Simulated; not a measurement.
Calculated 17O NMR of the central transition for VOF3

Cell: a Materials Project structure (computed, not necessarily an observed phase), taken as it stands.

```cif
data_structure
_symmetry_space_group_name_H-M 'P 1'
_symmetry_Int_Tables_number 1
_cell_length_a 5.3430
_cell_length_b 5.5611
_cell_length_c 9.6347
_cell_angle_alpha 88.775
_cell_angle_beta 87.737
_cell_angle_gamma 88.665
_cell_volume 285.92
loop_
_atom_site_label
_atom_site_type_symbol
_atom_site_fract_x
_atom_site_fract_y
_atom_site_fract_z
_atom_site_occupancy
V1 V 0.47894 0.78132 0.77340 1
V2 V 0.03570 0.53397 0.52722 1
V3 V 0.54309 0.26309 0.27646 1
V4 V 0.02106 0.03558 0.02033 1
O5 O 0.28401 0.94904 0.87153 1
O6 O 0.21136 0.69507 0.62535 1
O7 O 0.78106 0.29353 0.37119 1
O8 O 0.19648 0.19279 0.11301 1
F9 F 0.40144 0.99433 0.33911 1
F10 F 0.76392 0.78996 0.86552 1
F11 F 0.93056 0.74225 0.39932 1
F12 F 0.05614 0.73546 0.08288 1
F13 F 0.73452 0.53881 0.62057 1
F14 F 0.56397 0.50233 0.15196 1
F15 F 0.41459 0.48463 0.83070 1
F16 F 0.29731 0.45042 0.37729 1
F17 F 0.88947 0.24129 0.89853 1
F18 F 0.09939 0.23438 0.58358 1
F19 F 0.71134 0.05871 0.13102 1
F20 F 0.58565 0.98303 0.64103 1
```

Atom numbers follow the list; atoms alike are taken as one site, whose name carries the number of the first.

All values are calculated (DFT, r2SCAN, plane waves and PAW, scalar-relativistic, 500 eV cutoff, Γ-centred 4×4×3 k-points, Fermi–Dirac smearing 0.02 eV), not measured.

17O has I = 5/2 and Q = -25.58 mb (Pyykkö 2018); at 9.4 T its Larmor frequency is ν₀ = 54.3 MHz. Only the quadrupole interaction is simulated: positions count from each site's isotropic chemical shift, and J coupling is left out, as are shift anisotropy and dipolar coupling, which fast spinning averages.

Q: Give C_Q, η, the quadrupolar product P_Q = |C_Q|(1 + η²/3)^½, the second-order isotropic shift and the breadth of the pattern (fast magic-angle spinning) for each O site.

A: 

| site | first shell | C_Q (MHz) | η | P_Q (MHz) | δ_QIS (ppm) | breadth (kHz) |
| --- | --- | --- | --- | --- | --- | --- |
| O5 | 2 V at 1.66–2.02 Å, angle 159° | 2.65 | 0.52 | 2.77 | -15.6 | 1.97 |
| O6 | 2 V at 1.65–2.13 Å, angle 160° | 2.68 | 0.39 | 2.75 | -15.4 | 1.94 |
| O7 | 1 V at 1.61 Å; also 1 V at 2.50 Å | 2.34 | 0.91 | 2.64 | -14.2 | 1.72 |
| O8 | 1 V at 1.61 Å; also 1 V at 2.52 Å | -2.68 | 0.90 | 3.02 | -18.6 | 2.25 |

δ_QIS = −(ν_Q²/30ν₀²)[I(I+1) − 3/4](1 + η²/3) × 10⁶ ppm with ν_Q = 3|C_Q|/[2I(2I−1)]; it falls as 1/B₀² in ppm, and the breadth as 1/B₀ in kHz.

At this cell the r2SCAN pressure is -8 GPa, so with r2SCAN the cell would shrink if it were relaxed. The entry's cell may itself be off. The largest force is 1.9 eV/Å, so the atoms aren't at the calculated equilibrium and relaxing them would move these values.

The run took 4.6 min of wall time (4.6 min of CPU time) and 1.3 GiB at its peak, on 1 thread of Arm Neoverse V2 (aarch64; 28 cores open to the job, memory cap 2.5 GiB, no GPU), a shared host with a load of 0.8 a core.
